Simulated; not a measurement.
# C2H2Cl2: ionisation energy by level of theory

How much energy removes an electron from C2H2Cl2 at fixed geometry? The cation is run at each level and the neutral's energy taken from earlier runs.

Method: unrestricted cation, the program's frozen cores in correlated methods; program: unnamed code, Gaussian basis.

Levels to be run: UKS PBE-D4/def2-TZVPP; UKS r2SCAN-D4/def2-TZVPP; UKS PBE0-D4/def2-TZVPP; UKS B3LYP-D4/def2-TZVPP; UKS wB97X-V/def2-TZVPP; UKS wB97M-V/def2-TZVPP; UKS B2PLYP/def2-TZVPP; UHF-CCSD(T)/def2-TZVPP; UHF-MP2/def2-QZVPP; extrapolation to the limit; then −ε(HOMO) from the neutral's earlier runs with LDA (SPW92), PBE-D4, revPBE-D4, BLYP-D4, r2SCAN-D4, B97M-V, PBE0-D4, B3LYP-D4, r2SCANh-D4, r2SCAN0-D4, HSE06-D4, BHLYP-D4, CAM-B3LYP-D4, LC-ωPBE, ωB97X-V, ωB97M-V.

## Step 1: The geometry

The geometry comes from an earlier relaxation with PBE0-D4 in a triple-zeta def2 set; it is a stationary point.

SMILES `Cl/C=C/Cl`, 6 atoms, charge 0, spin multiplicity 1.

Atoms are counted from 1 here; the program's logs count them from 0.

Bond lengths: Cl1–C2 1.714 Å, C2–C3 1.322 Å, C2–H5 1.082 Å, C3–Cl4 1.714 Å, C3–H6 1.082 Å. Angles: Cl1–C2–C3 121.7°, Cl1–C2–H5 114.9°, C3–C2–H5 123.4°, C2–C3–Cl4 121.7°, C2–C3–H6 123.4°, Cl4–C3–H6 114.9°.

Geometry (Å):

```csv
atom,x (Å),y (Å),z (Å)
Cl1,1.7262,-0.2677,1.2302
C2,0.6135,-0.2351,-0.0730
C3,-0.6135,0.2352,0.0730
Cl4,-1.7262,0.2677,-1.2302
H5,0.9940,-0.6249,-1.0074
H6,-0.9940,0.6250,1.0074
```

## Step 2: Cation, UKS PBE-D4/def2-TZVPP

Input file in.yaml:

```yaml
crystal:
  periodic: [false, false, false]
  atoms:
    - {symbol: Cl, position_ang: [1.726215, -0.267745, 1.230159]}
    - {symbol: C, position_ang: [0.613544, -0.235149, -0.072995]}
    - {symbol: C, position_ang: [-0.613541, 0.235160, 0.073003]}
    - {symbol: Cl, position_ang: [-1.726219, 0.267684, -1.230152]}
    - {symbol: H, position_ang: [0.993977, -0.624918, -1.007450]}
    - {symbol: H, position_ang: [-0.993977, 0.624959, 1.007445]}
basis:
  gaussian: {orbitals: def2-TZVPP}
total_charge: 1
magnetization: {spin_polarized: true, initial_magnetization: 1}
hamiltonian: {xc: pbe, dispersion: d4}
```

Started as:

```
$ dft run in.yaml --threads 4 --pin off --events-out ev --progress --plain --max-ram 10444MiB
```

After this run come: Cation, UKS r2SCAN-D4/def2-TZVPP; Cation, UKS PBE0-D4/def2-TZVPP; Cation, UKS B3LYP-D4/def2-TZVPP; Cation, UKS wB97X-V/def2-TZVPP; Cation, UKS wB97M-V/def2-TZVPP; Cation, UKS B2PLYP (frozen core)/def2-TZVPP; Cation, UHF-CCSD(T)/def2-TZVPP; Cation, UHF-MP2/def2-QZVPP.

**Question.** What will the summary of the whole plan be? Wanted: ionisation energy, CCSD(T)/CBS; nearest functional by difference; nearest −ε(HOMO); −ε(HOMO) of PBE; T1 of the cation.

**Answer**, as computed:

| quantity | value |
| --- | --- |
| ionisation energy, CCSD(T)/CBS | 9.89 eV |
| nearest functional by difference | ωB97X-V (-0.24 eV) |
| nearest −ε(HOMO) | LC-ωPBE (+0.11 eV) |
| −ε(HOMO) of PBE | 6.16 eV |
| T1 of the cation | 0.029 |

What this shows: Energy differences with functionals land within 0.57 eV of the reference. The PBE orbital energy is 3.7 eV too small: a semilocal HOMO is no ionisation energy. Among orbital estimates LC-ωPBE comes nearest. Hartree-Fock falls 1.06 eV short, as the neutral has more correlation energy than the cation.

**Sources of the measured values.**

Q: How strongly does each isomer bind a positron?
A: Resonant annihilation in low-pressure gas gives binding energies of 66 ± 10 meV for the cis isomer and 14 ± 3 meV for the trans isomer [1]. The cis error bar is large because of additional uncertainties in the measurement [1].

Q: What is the dipole moment?
A: Reference works give 1.90 D [2] and 1.89 D [3] for the cis isomer. In the trans isomer the dipole vanishes by symmetry.

Q: What is the polarisability?
A: A reference work gives a mean electronic polarisability of 7.78 × 10⁻²⁴ cm³ [5]. This is an older value and not a fine test of a calculation.

Q: Where does ionisation begin?
A: Photoelectron spectra taken at 22.3 eV show signal from about 9.5 eV for both isomers, due to ionisation into the X state of the cation [4]. This onset lies below the vertical ionisation energy, which is what a calculation at the fixed neutral geometry gives.

Q: Where does the molecule absorb in the ultraviolet?
A: The broad absorption peaks near 190 nm (6.5 eV) for cis and near 200 nm (6.2 eV) for trans, as quoted from earlier work [4]. Its assignment to a π → π* transition draws on calculated excitation energies [4]. A band maximum is only an approximate measure of the vertical excitation energy.

Sources

[1] "Effect of chlorination on positron binding to hydrocarbons: experiment and theory" (2021, arXiv:2104.05338)
[2] a printed reference work, on selected electric dipole moments of small molecules
[3] a printed reference work, on dipole moments and molecular geometry
[4] "Ultrafast photochemical processes in 1,2-dichloroethene measured with a universal XUV probe" (2024, doi:10.1039/d4cp02952f)
[5] a printed reference work, on dielectric and polar properties of organic molecules

Timing: 28 of the runs behind this (inputs of 6 atoms) took 0.55 to 80 s of wall time each (median 2.4 s), on 4 threads of Arm Neoverse V1. Among them: BLYP-D4/def2-TZVPP single point, 0.9 s; PBE0-D4/def2-TZVPP single point, 1.3 s; r2SCAN0-D4/def2-TZVPP single point, 2.4 s; wB97X-V/def2-TZVPP single point, 3.4 s; wB97X-V/def2-TZVPP, 6.5 s; CCSD(T)/def2-TZVPP, 80 s. The times give a sense of scale, and aren't a controlled comparison. The hosts were shared with other jobs. The program was a development build.
